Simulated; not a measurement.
Runs of the program on EuMn2P2. It takes space group P-3m1 (No. 164, trigonal). The conventional cell has a = 4.143 Å, b = 4.143 Å, c = 7.034 Å, α = 90.00°, β = 90.00°, γ = 120.00°. Around Eu (site symmetry -3m) lie 6 P at 3.01 Å. Around Mn (site symmetry 3m) lie 4 P at 2.53 to 2.54 Å. P (site symmetry 3m) is surrounded by 4 Mn at 2.53 to 2.54 Å.

```tsv
level	gap on the mesh (eV)	pressure (GPa)	moment (μB)	relaxed volume (Å³/atom)	largest force (eV/Å)
PBEsol	none	0.0	(a)	16.35	-
LDA	none	0.0	9.86	15.80	0.01
RPBE	none	0.0	(c)	(d)	-
PBE	none	0.0	10.75	(b)	-
BLYP	none	0.0	11.11	18.26	-
revPBE	none	0.0	11.06	17.61	0.01
```

Alike in all rows: task relaxation of cell and atoms; potentials or basis built-in PAW; spin collinear, ferromagnetic start; cell relaxed; k mesh 8 × 8 × 4; cutoff (eV) 420; smearing fermi-dirac 0.05 eV.

Estimate the missing entries.

(a) 10.42; (b) 17.14; (c) 11.20; (d) 17.80.

Caveats: the plane-wave basis is chosen anew once the cell has moved, so the energies of steps on either side of that aren't comparable; spin-orbit coupling is left out, which moves the levels of the heavy elements; without U or exact exchange the f levels are misplaced, which can close gaps and shift moments and volumes; only a ferromagnetic start was run, and an antiferromagnetic order may lie lower in energy; the PAW data sets come from PBE, with cores solved anew for the run's functional, which leaves a small shift of forces and pressure (some runs); the volume moved by over 15 % (some runs); the electronic state changed during the relaxation (some runs).

A k mesh can miss the band edges, and the runs leave out spin-orbit coupling on Eu.

A gap of «none» marks a metal or a gap under the smearing width.

Wall times with 5 atoms in the input: BLYP cell relaxation, 64 s; LDA cell relaxation, 67 s; PBEsol cell relaxation, 69 s; revPBE cell relaxation, 74 s; PBE cell relaxation, 75 s; RPBE cell relaxation, 79 s. They ran on 2 threads of Intel Xeon 6975P-C (Granite Rapids). Launch command: `dft run input.yaml --threads 2 --pin off --max-ram 5632MiB --backend cpu --events-out ev --progress --plain --runs-dir out`. Each time covers all that its run computed. The hosts were shared, and the program was a development build.
